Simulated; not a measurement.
# Notes on BiSI

```xyz
12
Lattice="8.4304 0.0000 0.0000 0.0000 10.1145 0.0000 0.0000 0.0000 4.1255" Properties=species:S:1:pos:R:3 pbc="T T T"
Bi    1.0960    1.2845    1.0314
Bi    7.3345    8.8300    3.0941
Bi    5.3112    3.7727    1.0314
Bi    3.1193    6.3418    3.0941
I     4.0466    8.2939    1.0314
I     4.3838    1.8206    3.0941
I     8.2618    6.8779    1.0314
I     0.1686    3.2366    3.0941
S     6.9551    0.4046    1.0314
S     1.4753    9.7099    3.0941
S     2.7399    4.6527    1.0314
S     5.6905    5.4618    3.0941
```

Method: PBEsol, no spin polarisation; PAW, plane waves to 420 eV, 3×3×6 Γ-centred mesh, fermi-dirac occupations (width 0.1226 eV), atoms fixed.

**Stress.** The pressure is 3.2 GPa (compression positive), so with the atoms held at these fractions the cell would first expand; the forces are large, so a full relaxation may end otherwise. The principal stresses -1.9, 5.3, 6.2 GPa differ, so its shape would change too.
**Contacts.** Bi–S at 2.69 Å: least valence density 0.39 e/Å³ and ELF 0.41 there. Bi–I at 2.99 Å: least valence density 0.30 e/Å³ and ELF 0.36 there. These are pseudo-fields; inside the PAW spheres they differ from the all-electron ones.
**Band edges.** Within 0.7 eV of the edges, the states project mainly on I p (47 %) and S p (41 %) below the gap and on Bi p (62 %) and S p (18 %) above it.
**Electronic structure.** The gap is 1.31 eV, indirect (the least direct gap found is 1.52 eV).

Origin: a database entry at a rescaled volume. Caveats: no spin-orbit coupling, which can shift this gap by tenths of an eV.

Time and hardware: the run behind this (12 atoms in its input) needed 1.9 min (wall time) on one thread of Intel Xeon 6975P-C (Granite Rapids). The command was `dft run input.yaml --threads 1 --pin off --max-ram 2560MiB --backend cpu --events-out ev --progress --plain --runs-dir out`. The host was shared, and the program was a development build.
